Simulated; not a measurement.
(001) slab cut from the bulk of Cu3Sn, Pmmn (No. 59); the slab's formula is Cu3Sn:

```yaml
crystal:
  lattice:
    - [4.30316, 0.00000, 0.00000]
    - [0.00000, 5.54399, 0.00000]
    - [0.00000, 0.00000, 28.22227]
  atoms:
    - { symbol: Sn, position: [0.00000, 0.00000, 0.26575] }
    - { symbol: Cu, position: [0.00000, 0.50000, 0.27517] }
    - { symbol: Cu, position: [0.50000, 0.25424, 0.29951] }
    - { symbol: Cu, position: [0.50000, 0.74576, 0.29951] }
    - { symbol: Cu, position: [0.00000, 0.75424, 0.35271] }
    - { symbol: Cu, position: [0.00000, 0.24576, 0.35271] }
    - { symbol: Cu, position: [0.50000, 0.00000, 0.37705] }
    - { symbol: Sn, position: [0.50000, 0.50000, 0.38647] }
    - { symbol: Sn, position: [0.00000, 0.00000, 0.43964] }
    - { symbol: Cu, position: [0.00000, 0.50000, 0.44906] }
    - { symbol: Cu, position: [0.50000, 0.25424, 0.47340] }
    - { symbol: Cu, position: [0.50000, 0.74576, 0.47340] }
    - { symbol: Cu, position: [0.00000, 0.75424, 0.52660] }
    - { symbol: Cu, position: [0.00000, 0.24576, 0.52660] }
    - { symbol: Cu, position: [0.50000, 0.00000, 0.55094] }
    - { symbol: Sn, position: [0.50000, 0.50000, 0.56036] }
    - { symbol: Sn, position: [0.00000, 0.00000, 0.61353] }
    - { symbol: Cu, position: [0.00000, 0.50000, 0.62295] }
    - { symbol: Cu, position: [0.50000, 0.25424, 0.64729] }
    - { symbol: Cu, position: [0.50000, 0.74576, 0.64729] }
    - { symbol: Cu, position: [0.00000, 0.75424, 0.70049] }
    - { symbol: Cu, position: [0.00000, 0.24576, 0.70049] }
    - { symbol: Cu, position: [0.50000, 0.00000, 0.72483] }
    - { symbol: Sn, position: [0.50000, 0.50000, 0.73425] }
```

These are results of DFT PBE, scalar-relativistic, plane waves, PAW, not measurements. Plane waves to 420 eV, a k mesh through Γ of 8×6×1 on the computed 24-atom cell and Gaussian smearing (0.10 eV); no spin polarisation. The cell repeats along c with a dipole correction in the vacuum.

Q: What forces act on the atoms?

A:
| atom | Fx (eV/Å) | Fy (eV/Å) | Fz (eV/Å) |
| --- | --- | --- | --- |
| Sn1 | 0.000 | 0.000 | -0.291 |
| Cu2 | 0.000 | 0.000 | 0.391 |
| Cu3 | 0.000 | 0.090 | -0.046 |
| Cu4 | 0.000 | -0.090 | -0.046 |
| Cu5 | 0.000 | 0.014 | -0.024 |
| Cu6 | 0.000 | -0.014 | -0.024 |
| Cu7 | 0.000 | 0.000 | -0.094 |
| Sn8 | 0.000 | 0.000 | -0.008 |
| Sn9 | 0.000 | 0.000 | 0.104 |
| Cu10 | 0.000 | 0.000 | 0.016 |
| Cu11 | 0.000 | 0.030 | -0.018 |
| Cu12 | 0.000 | -0.030 | -0.018 |
| Cu13 | 0.000 | 0.030 | 0.018 |
| Cu14 | 0.000 | -0.030 | 0.018 |
| Cu15 | 0.000 | 0.000 | -0.016 |
| Sn16 | 0.000 | 0.000 | -0.104 |
| Sn17 | 0.000 | 0.000 | 0.008 |
| Cu18 | 0.000 | 0.000 | 0.094 |
| Cu19 | 0.000 | 0.014 | 0.024 |
| Cu20 | 0.000 | -0.014 | 0.024 |
| Cu21 | 0.000 | 0.090 | 0.046 |
| Cu22 | 0.000 | -0.090 | 0.046 |
| Cu23 | 0.000 | 0.000 | -0.391 |
| Sn24 | 0.000 | 0.000 | 0.291 |

Cost: 1 run of about 4.2 core-minutes, on AMD EPYC 9R45 (Zen 5) (shared hosts).